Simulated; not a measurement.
FeSe₂ (Pa-3) from a database structure, relaxed with r2SCAN in a PAW code: the symmetry is Pa-3 (No. 205, cubic); a = 5.770 Å in the conventional setting, 16.01 Å³ an atom. Fe has 6 Se at 2.40 Å; Se has 3 Fe at 2.40 Å and 1 Se at 2.45 Å. The primitive cell holds 12 atoms in 192.13 Å³. Non-magnetic throughout; all numbers are computed.

Computed values: HSE06 (4×4×4) gives a least gap of 1.59 eV, direct. r2SCAN's ε∞ is 17.62.

**Question.** What is the density?

**Answer.** The cell holds 4 Fe, 8 Se: M = 4×55.845 + 8×78.971 = 855.15 u in V = 192.13 Å³. ρ = 1.66054 × M/V = 1.66054 × 855.15/192.13 = 7.391 g/cm³, for the static r2SCAN lattice.

**Question.** At what wavelength does absorption set in by HSE06, excitons left aside?

**Answer.** λ = 1239.84 eV nm/E: 780 nm for the least gap.

**Question.** What refractive index and reflectivity at normal incidence follow, below the gap and above the phonons?

**Answer.** n = √17.62 = 4.198; R = ((n − 1)/(n + 1))² = (3.198/5.198)² = 37.8 % a face.

The meshes of the hybrids are coarse, so their gaps aren't converged to the digits shown.

For a response run the program warns that the ground state's bands aren't all converged, so ε∞ carries an extra error.

Run times: 6 timed runs behind this (inputs of 12 atoms) needed 31 s to 4 min of wall time each (median 38 s), on one NVIDIA H100 GPU, with 2 threads of AMD EPYC 7R13 (Zen 3). Among them: r2SCAN relaxation, 40 s; HSE06 single point, 4 min. The times give a sense of scale, and aren't a controlled comparison. The hosts were shared, and the program was a development build.
